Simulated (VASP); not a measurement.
Runs of VASP 6.6.1 on SrGeO3. It takes space group Pm-3m (No. 221, cubic). Conventional cell: a = 3.857 Å, b = 3.857 Å, c = 3.857 Å, α = 90.00°, β = 90.00°, γ = 90.00°. Sr (site symmetry m-3m) is surrounded by 12 O at 2.73 Å. Ge (site symmetry m-3m) is surrounded by 6 O at 1.93 Å. O (site symmetry 4/mmm) has 2 Ge at 1.93 Å as nearest neighbours. The cell comes from a database or a generator and needn't be the stable form of this composition.

| task | level | potentials or basis | spin | cell | k mesh | cutoff (eV) | smearing | other keys | gap on the mesh (eV) | pressure (GPa) |
| --- | --- | --- | --- | --- | --- | --- | --- | --- | --- | --- |
| single point | revPBE+D4 | VASP PAW PBE potentials, release 64 (Sr_sv, Ge, O) | non-collinear, zero start, SOC | volume scaled by 0.96 | 5 × 5 × 5 | 500 | tetrahedron | AMIX = 0.2; BMIX = 0.0001; AMIX_MAG = 0.8; BMIX_MAG = 0.0001; … | - | (a) |
| relaxation of cell and atoms | RPBE+D3 | VASP PAW PBE potentials, release 64 (Sr_sv, Ge_d, O) | SOC, no magnetisation | relaxed | 5 × 5 × 5 | 600 | gaussian 0.05 eV | - | - | 0.0 |
| single point | TB-mBJ | VASP PAW PBE potentials, release 64 (Sr_sv, Ge, O) | off | as given | 7 × 7 × 7 | 500 | gaussian 0.05 eV | - | 1.56 | - |
| single point | LDA | VASP PAW LDA potentials, release 54 (Sr_sv, Ge_d, O) | off | as given | 7 × 7 × 7 | 520 | gaussian 0.1 eV | - | none | -10.9 |

Question: Estimate the missing entries.

Answer: (a) 6.5.

Caveats: the PAW data sets were made with another functional, which shifts forces and pressure a little (some runs); an odd mesh through Γ misses points on the zone boundary, where band edges often lie (some runs).

A k mesh can miss the band edges, and rows without SOC leave out spin-orbit coupling on Ge, Sr.

A gap of «none» marks a metal or a gap under the smearing width.

The runs don't all hold the same shells in valence.

Wall times with 5 atoms in the input: LDA single point, 28 s; revPBE+D4 single point with spin-orbit coupling, 41 s; TB-mBJ single point, 84 s; RPBE+D3 cell relaxation with spin-orbit coupling, 2.3 min. They ran on one MPI rank of Intel Xeon 6975P-C (Granite Rapids). Launch command of the longest: `mpirun -np 1 vasp_ncl > vasp.out`. This isn't a like-for-like benchmark. The hosts were shared with other jobs, which can slow a run.
